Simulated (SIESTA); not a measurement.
# ZrSiO4 (Zircon) (I4_1/amd) in SIESTA: reference runs

Reference runs on ZrSiO4 (Zircon): the cell as given and a disturbed copy.

All numbers are computed with SIESTA 5.4.2; they aren't measurements. Logs are shortened: lines on timing, memory, paths and dates and some standing lists are left out, and cuts for length are marked.

### Step 1. The crystal as given

The structure is tetragonal, space group I4_1/amd (No. 141). Conventional cell: a = 6.607 Å, b = 6.607 Å, c = 5.982 Å, α = 90.00°, β = 90.00°, γ = 90.00°. Around Zr (site symmetry -4m2) lie 8 O at 2.13 to 2.27 Å. Around Si (site symmetry -4m2) lie 4 O at 1.62 Å. O (site symmetry m) is surrounded by 1 Si at 1.62 Å.

### Step 2. Single point, PBE

File ZrSiO4.fdf:

```
SystemName                      Zircon
SystemLabel                     ZrSiO4
NumberOfSpecies                 3
NumberOfAtoms                   12
%block ChemicalSpeciesLabel
  1  40 Zr
  2  14 Si
  3   8 O
%endblock ChemicalSpeciesLabel

LatticeConstant                 1.0 Ang
%block LatticeVectors
    -3.3035000000     3.3035000000     2.9910000000
     3.3035000000    -3.3035000000     2.9910000000
     3.3035000000     3.3035000000    -2.9910000000
%endblock LatticeVectors
AtomicCoordinatesFormat         Ang
%block AtomicCoordinatesAndAtomicSpecies
     0.0000000000     0.0000000000     0.0000000000  1
     0.0000000000     3.3035000000     1.4955000000  1
     0.0000000000     0.0000000000     2.9910000000  2
     3.3035000000     0.0000000000     1.4955000000  2
     2.0884727000     3.3035000000     1.0749654000  3
     3.3035000000    -1.2150273000     2.5704654000  3
     1.2150273000     0.0000000000     4.0659654000  3
     3.3035000000     1.2150273000     2.5704654000  3
     2.0884727000     0.0000000000     0.4205346000  3
     0.0000000000     1.2150273000     1.9160346000  3
     4.5185273000     0.0000000000     0.4205346000  3
     3.3035000000     2.0884727000    -1.0749654000  3
%endblock AtomicCoordinatesAndAtomicSpecies

%block kgrid.MonkhorstPack
    6   0   0  0.0
    0   6   0  0.0
    0   0   6  0.0
%endblock kgrid.MonkhorstPack
XC.Functional                   GGA
XC.Authors                      PBE
PAO.BasisSize                   DZP
PAO.EnergyShift                 0.002 Ry
Mesh.Cutoff                     800 Ry
OccupationFunction              FD
ElectronicTemperature           0.05 eV
MaxSCFIterations                120
SCF.MustConverge                false
SCF.Mixer.Method                Pulay
SCF.Mixer.Weight                0.25
SCF.Mixer.History               8
SCF.DM.Tolerance                5.0e-05
SCF.H.Tolerance                 1.0e-03 eV
WriteForces                     true
Charge.Mulliken                 end
Charge.Hirshfeld                end
Charge.Voronoi                  end
SaveRho                         true
SaveElectrostaticPotential      true
```

Potentials or basis: PseudoDojo 0.4 standard (PBE files), DZP (energy shift 0.002 Ry).

Started as:

```sh
> siesta < ZrSiO4.fdf > ZrSiO4.out 2>&1
```

ZrSiO4.out:

```text
Version         : 5.4.2

[... 6 lines left out ...]
 NOTE: Please see the manual for full details and compatibility measures.

reinit: Reading from standard input
reinit: Dumping input in INPUT_TMP.26236
************************** Dump of input data file ****************************
SystemName                      Zircon
SystemLabel                     ZrSiO4
NumberOfSpecies                 3
NumberOfAtoms                   12
%block ChemicalSpeciesLabel
  1  40 Zr
  2  14 Si
  3   8 O
%endblock ChemicalSpeciesLabel
LatticeConstant                 1.0 Ang
%block LatticeVectors
    -3.3035000000     3.3035000000     2.9910000000
     3.3035000000    -3.3035000000     2.9910000000
     3.3035000000     3.3035000000    -2.9910000000
%endblock LatticeVectors
AtomicCoordinatesFormat         Ang
%block AtomicCoordinatesAndAtomicSpecies
     0.0000000000     0.0000000000     0.0000000000  1
     0.0000000000     3.3035000000     1.4955000000  1
     0.0000000000     0.0000000000     2.9910000000  2
     3.3035000000     0.0000000000     1.4955000000  2
     2.0884727000     3.3035000000     1.0749654000  3
     3.3035000000    -1.2150273000     2.5704654000  3
     1.2150273000     0.0000000000     4.0659654000  3
     3.3035000000     1.2150273000     2.5704654000  3
     2.0884727000     0.0000000000     0.4205346000  3
     0.0000000000     1.2150273000     1.9160346000  3
     4.5185273000     0.0000000000     0.4205346000  3
     3.3035000000     2.0884727000    -1.0749654000  3
%endblock AtomicCoordinatesAndAtomicSpecies
%block kgrid.MonkhorstPack
    6   0   0  0.0
    0   6   0  0.0
    0   0   6  0.0
%endblock kgrid.MonkhorstPack
XC.Functional                   GGA
XC.Authors                      PBE
PAO.BasisSize                   DZP
PAO.EnergyShift                 0.002 Ry
Mesh.Cutoff                     800 Ry
OccupationFunction              FD
ElectronicTemperature           0.05 eV
MaxSCFIterations                120
SCF.MustConverge                false
SCF.Mixer.Method                Pulay
SCF.Mixer.Weight                0.25
SCF.Mixer.History               8
SCF.DM.Tolerance                5.0e-05
SCF.H.Tolerance                 1.0e-03 eV
WriteForces                     true
Charge.Mulliken                 end
Charge.Hirshfeld                end
Charge.Voronoi                  end
SaveRho                         true
SaveElectrostaticPotential      true
************************** End of input data file *****************************

reinit: -----------------------------------------------------------------------
reinit: System Name: Zircon
reinit: -----------------------------------------------------------------------
reinit: System Label: ZrSiO4
reinit: -----------------------------------------------------------------------

initatom: Reading input for the pseudopotentials and atomic orbitals ----------
Species number:   1 Atomic number:   40 Label: Zr
Species number:   2 Atomic number:   14 Label: Si
Species number:   3 Atomic number:    8 Label: O

Ground state valence configuration (from tables):   5s02  5p00  4d02  4f00
Ground state valence configuration (from tables):   3s02  3p02  3d00  4f00
Ground state valence configuration (from tables):   2s02  2p04  3d00  4f00

---- Processing specs for species: Zr
Reading pseudopotential information in PSML from:
  Zr.psml
PSML file version: 1.1
Using libxc ids:  101 130
[... 843 lines left out ...]
siesta:    Tot    0.000000   -0.000000   -0.000000

siesta: Stress tensor (static) (eV/Ang**3):
siesta:    -0.057667   -0.000012   -0.000009
siesta:    -0.000012   -0.057667   -0.000009
siesta:    -0.000009   -0.000009   -0.071291

siesta: Cell volume =        130.564475 Ang**3

siesta: Pressure (static):
siesta:                Solid            Molecule  Units
siesta:           0.00067754          0.00056484  Ry/Bohr**3
siesta:           0.06220843          0.05186087  eV/Ang**3
siesta:          99.66888545         83.09027539  kBar

Basis Enthalpy Calculation:
    Basis Pressure for species 1(Zr) :      0.2000000 GPa
    Basis Pressure for species 2(Si) :      0.2000000 GPa
    Basis Pressure for species 3(O) :      0.2000000 GPa

    Orbital volume contribution        =           9.267162 eV
    (Free)E + p_basis*V_orbitals       =       -6591.717644 eV
    (Free)Eharris+ p_basis*V_orbitals  =       -6591.717644 eV

mulliken: Atomic and Orbital Populations:

Species: Zr
Atom  Qatom  Qorb
               4s      5s      5s      4py     4pz     4px     5py     5pz
               5px     4dxy    4dyz    4dz2    4dxz    4dx2-y2 4dxy    4dyz
               4dz2    4dxz    4dx2-y2
   1 10.023   1.922   0.126   0.167   1.954   1.945   1.954   0.189   0.198
              0.189   0.169   0.125  -0.093   0.125   0.332   0.100   0.155

              0.306   0.155   0.005
   2 10.023   1.922   0.126   0.167   1.954   1.945   1.954   0.189   0.198
              0.189   0.169   0.125  -0.093   0.125   0.332   0.100   0.155

              0.306   0.155   0.005

Species: Si
Atom  Qatom  Qorb
               3s      3s      3py     3pz     3px     3py     3pz     3px
               3Pdxy   3Pdyz   3Pdz2   3Pdxz   3Pdx2-y2
   3  3.754   0.684   0.224   0.166   0.206   0.166   0.303   0.381   0.303
              0.238   0.289   0.291   0.289   0.215
   4  3.754   0.684   0.224   0.166   0.206   0.166   0.303   0.381   0.303
              0.238   0.289   0.291   0.289   0.215

Species: O
Atom  Qatom  Qorb
               2s      2s      2py     2pz     2px     2py     2pz     2px
               3Pdxy   3Pdyz   3Pdz2   3Pdxz   3Pdx2-y2
   5  6.556   1.862  -0.070   1.888   1.446   1.273  -0.166   0.091   0.211
              0.004   0.002   0.005   0.007   0.003
   6  6.556   1.862  -0.070   1.273   1.446   1.888   0.211   0.091  -0.166
              0.004   0.007   0.005   0.002   0.003
   7  6.556   1.862  -0.070   1.888   1.446   1.273  -0.166   0.091   0.211
              0.004   0.002   0.005   0.007   0.003
   8  6.556   1.862  -0.070   1.273   1.446   1.888   0.211   0.091  -0.166
              0.004   0.007   0.005   0.002   0.003
   9  6.556   1.862  -0.070   1.888   1.446   1.273  -0.166   0.091   0.211
              0.004   0.002   0.005   0.007   0.003
  10  6.556   1.862  -0.070   1.273   1.446   1.888   0.211   0.091  -0.166
              0.004   0.007   0.005   0.002   0.003
  11  6.556   1.862  -0.070   1.888   1.446   1.273  -0.166   0.091   0.211
              0.004   0.002   0.005   0.007   0.003
  12  6.556   1.862  -0.070   1.273   1.446   1.888   0.211   0.091  -0.166
              0.004   0.007   0.005   0.002   0.003

mulliken: Qtot =       80.000

Mulliken Atomic Populations:
Atom #   charge [q] valence [e]  Species
     1     1.977054   10.022946  Zr
     2     1.977054   10.022946  Zr
     3     0.245699    3.754301  Si
     4     0.245699    3.754301  Si
     5    -0.555686    6.555686  O
     6    -0.555686    6.555686  O
     7    -0.555691    6.555691  O
     8    -0.555691    6.555691  O
     9    -0.555691    6.555691  O
    10    -0.555686    6.555686  O
    11    -0.555686    6.555686  O
    12    -0.555691    6.555691  O
 Total    -0.000000

Hirshfeld Atomic Populations:
Atom #   charge [q] valence [e]  Species
     1     0.661725   11.338275  Zr
     2     0.661725   11.338275  Zr
     3     0.427320    3.572680  Si
     4     0.427320    3.572680  Si
     5    -0.272262    6.272262  O
     6    -0.272262    6.272262  O
     7    -0.272261    6.272261  O
     8    -0.272261    6.272261  O
     9    -0.272261    6.272261  O
    10    -0.272262    6.272262  O
    11    -0.272262    6.272262  O
    12    -0.272261    6.272261  O
 Total    -0.000002

Voronoi Atomic Populations:
Atom #   charge [q] valence [e]  Species
     1     0.569844   11.430156  Zr
     2     0.569844   11.430156  Zr
     3     0.473658    3.526342  Si
     4     0.473658    3.526342  Si
     5    -0.260876    6.260876  O
     6    -0.260876    6.260876  O
     7    -0.260876    6.260876  O
     8    -0.260876    6.260876  O
     9    -0.260876    6.260876  O
    10    -0.260876    6.260876  O
    11    -0.260876    6.260876  O
    12    -0.260876    6.260876  O
 Total    -0.000002

Job completed
```

Run time: 4.6 min. Hardware: 1 thread of Arm Neoverse V1, shared host; peak memory 0.7 GiB.

Results:

```
Free energy            : -6600.9848 eV
Pressure               : 10.0 GPa
Largest force          : 0.542 eV/Å
Band gap on the k mesh : 4.41 eV, indirect (least direct gap 4.62 eV)
Hirshfeld charges      : Zr +0.66; Si +0.43; O -0.27 e
Voronoi charges        : Zr +0.57; Si +0.47; O -0.26 e
```

Forces in eV/Å, atoms in the order of the input:
```
Zr   0.000  0.000  0.000
Zr   0.000  0.000  0.000
Si   0.000  0.000  0.000
Si   0.000  0.000  0.000
O   -0.444  0.000  0.311
O    0.000 -0.444  0.311
O    0.444  0.000  0.311
O    0.000  0.444  0.311
O   -0.444  0.000 -0.311
O    0.000  0.444 -0.311
O    0.444  0.000 -0.311
O    0.000 -0.444 -0.311
```

Levels at points of the mesh, in eV from the valence-band top:
| k point | band 36 | band 37 | band 38 | band 39 | band 40 | band 41 | band 42 | band 43 | band 44 | band 45 |
| --- | --- | --- | --- | --- | --- | --- | --- | --- | --- | --- |
| (0.00, 0.00, 0.00) | -0.79 | -0.65 | -0.65 | -0.55 | 0.00 | 4.62 | 5.02 | 5.10 | 5.10 | 6.04 |
| (0.50, 0.00, 0.00) | -1.23 | -1.05 | -0.86 | -0.27 | -0.25 | 4.58 | 4.85 | 5.53 | 5.60 | 5.83 |
| (0.00, 0.50, 0.00) | -1.23 | -1.05 | -0.86 | -0.27 | -0.25 | 4.58 | 4.85 | 5.53 | 5.60 | 5.83 |
| (0.50, 0.50, 0.00) | -1.04 | -0.97 | -0.97 | -0.61 | -0.61 | 4.46 | 4.46 | 5.46 | 5.46 | 5.48 |
| (0.00, 0.00, 0.50) | -1.04 | -0.97 | -0.97 | -0.61 | -0.61 | 4.46 | 4.46 | 5.46 | 5.46 | 5.48 |
| (0.50, 0.00, 0.50) | -1.23 | -1.05 | -0.86 | -0.27 | -0.25 | 4.58 | 4.85 | 5.53 | 5.60 | 5.83 |
| (0.00, 0.50, 0.50) | -1.23 | -1.05 | -0.86 | -0.27 | -0.25 | 4.58 | 4.85 | 5.53 | 5.60 | 5.83 |
| (0.50, 0.50, 0.50) | -1.39 | -1.17 | -1.17 | -0.89 | -0.89 | 5.20 | 5.20 | 5.53 | 5.53 | 5.63 |

Caveat: Mulliken charges of long-ranged orbitals can have an unphysical sign; semicore shells carry a single zeta, which can move pressures by several GPa and volumes by a few percent; the basis of atomic orbitals isn't converged, which shifts pressures, moduli and gaps. As with any semilocal functional, this PBE gap is likely too small.

(Part 1 of 2 ends here.)
